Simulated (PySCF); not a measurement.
# C₆H₇N: electronic excitations

Wanted: the electronic excitations of C₆H₇N (`Nc1ccccc1`), by calculation.

Programs: PySCF 2.14.0, with density-fitted response routines of our own. Each step states its level of theory. These are calculated values for one molecule in the gas phase, unless marked as measured. Atoms count from 0, in the outputs and in this text.

### 1 Starting geometry

14 atoms, charge 0, multiplicity 1; geometry from: GFN2-xTB.

Bonds of the start (Å): N0–C1 1.38, C1–C2 1.39, C2–C3 1.38, C3–C4 1.39, C4–C5 1.39, C5–C6 1.38, C6–C1 1.39, N0–H7 1.01, N0–H8 1.01, C2–H9 1.08, C3–H10 1.08, C4–H11 1.08, C5–H12 1.08, C6–H13 1.08.

### 2 Excited states and response: CAM-B3LYP/def2-SVPD

What the job is given:

```
{"job": {"kind": "uv", "xc": "CAM-B3LYP", "basis": "def2-SVPD", "nstates": 8, "ntriplets": 3}, "charge": 0, "multiplicity": 1}
N      2.276660    -0.210870     0.200549
C      0.907792    -0.079374     0.067279
C      0.261885     1.080980     0.494308
C     -1.113694     1.180680     0.426632
C     -1.870985     0.131076    -0.066497
C     -1.236316    -1.023326    -0.494112
C      0.138884    -1.131225    -0.431119
H      2.714043    -0.915134    -0.371208
H      2.800674     0.645394     0.281085
H      0.851059     1.901839     0.879187
H     -1.599479     2.086328     0.760195
H     -2.946125     0.212439    -0.118437
H     -1.817802    -1.846370    -0.884007
H      0.632725    -2.032910    -0.766021
```

With the program's defaults for keys left out, this is: TDDFT CAM-B3LYP/def2-SVPD, vertical, gas phase, core orbitals frozen in the response.

What will the session give for the following? lowest singlet (CAM-B3LYP/def2-SVPD); brightest single state of those computed; lowest triplet. Wanted: lowest singlet; brightest single state of those computed; lowest triplet.

As calculated:

| quantity | value |
| --- | --- |
| lowest singlet (CAM-B3LYP/def2-SVPD) | 4.93 eV (251 nm), f = 0.039 |
| brightest single state of those computed | state 7, 6.91 eV, f = 0.585 |
| lowest triplet | 3.96 eV |

In words: The lowest computed singlet (4.93 eV) lies 0.71 eV from the lowest measured one (4.22 eV): they may be different states (doubly excited ones can't be computed here), or differ by the method's error or as vertical against adiabatic energies. The first singlet state (HOMO→LUMO 0.88) lies at 4.93 eV and is weak; of the 8 states computed, the strongest absorption comes from states 6 to 7 together at 6.91 eV. The lowest triplet lies 0.98 eV below the lowest singlet (triplets in Tamm-Dancoff, singlets in full TDDFT).

**Sources of the measured values.**

Loos, Jacquemin, substituted benzenes, arXiv:2401.13809 (2024) reports, for the gas: excitation to 1B 2(pi->pi*) 4.22 eV; excitation to 1B 1(Ryd) 4.6 eV; excitation to 1A 1(Mixed) 5.39 eV.

Timing: the TDDFT CAM-B3LYP/def2-SVPD run behind this (14 atoms in its input) needed 28 s of wall time on one thread (processor not recorded).
